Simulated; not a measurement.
# SiC (Moissanite 3C) under changes of volume

One of the cells (10.346 Å³/atom); the others are scaled copies at fixed shape and fractional positions:

```
CELL_PARAMETERS angstrom
0.00000 2.17900 2.17900
2.17900 0.00000 2.17900
2.17900 2.17900 0.00000
ATOMIC_POSITIONS crystal
Si 0.00000 0.00000 0.00000
C 0.75000 0.75000 0.75000
```

* Program: an electronic-structure code
* Functional: r2SCAN
* Dispersion: rVV10
* Potentials or basis: built-in PAW
* Cutoff: 500 eV (not typed: the program's choice for these potentials)
* k mesh: 10 × 10 × 10
* Occupations: fermi-dirac, width 0.05 eV
* Spin: no spin polarisation

```csv
volume (Å³/atom),energy over the lowest point (meV/atom),pressure (GPa),gap on the mesh (eV)
9.725,?,?,?
9.932,10.14,9.1,1.65
10.139,1.85,3.8,1.67
10.346,0.00,-0.9,1.68
10.553,3.99,-5.2,1.69
10.760,13.26,-9.1,1.70
10.967,27.34,-12.6,1.72
```

**Question.** What does the run at 9.725 Å³/atom give?

**Answer.** Energy over the lowest point 25.53 meV/atom; pressure 14.8 GPa; gap on the mesh 1.64 eV.

Worked out: A Birch-Murnaghan fit of order 3 (a polynomial in V^(-2/3)) to the other rows has its minimum at 10.31 Å³/atom with B0 = V·E''(V) = 229 GPa and B' = 3.9. It gives 25.54 meV/atom at 9.725 Å³/atom, against the run's 25.53, and -dE/dV = 14.9 GPa, against 14.8. A straight line through the other rows of the gap, of slope 0.648 eV per unit of ln V, extrapolates to 1.64 eV, against the run's 1.64.

Energies are extrapolated to zero smearing.

Caveats: the PAW data sets come from PBE, with cores solved anew for the run's functional, which leaves a small shift of forces and pressure.

A mesh can miss the band edges.

Cost: 7 timed runs behind this (inputs of 2 atoms) took 1.9 to 2.8 s of wall time each (median 2.3 s), on 2 threads of Intel Xeon at 2.6 GHz (Ice Lake). Launch command: `dft run input.yaml --threads 2 --pin off --max-ram 5120MiB --backend cpu --events-out ev --progress --plain --runs-dir out`. The hosts were shared with other jobs. The program was a development build.
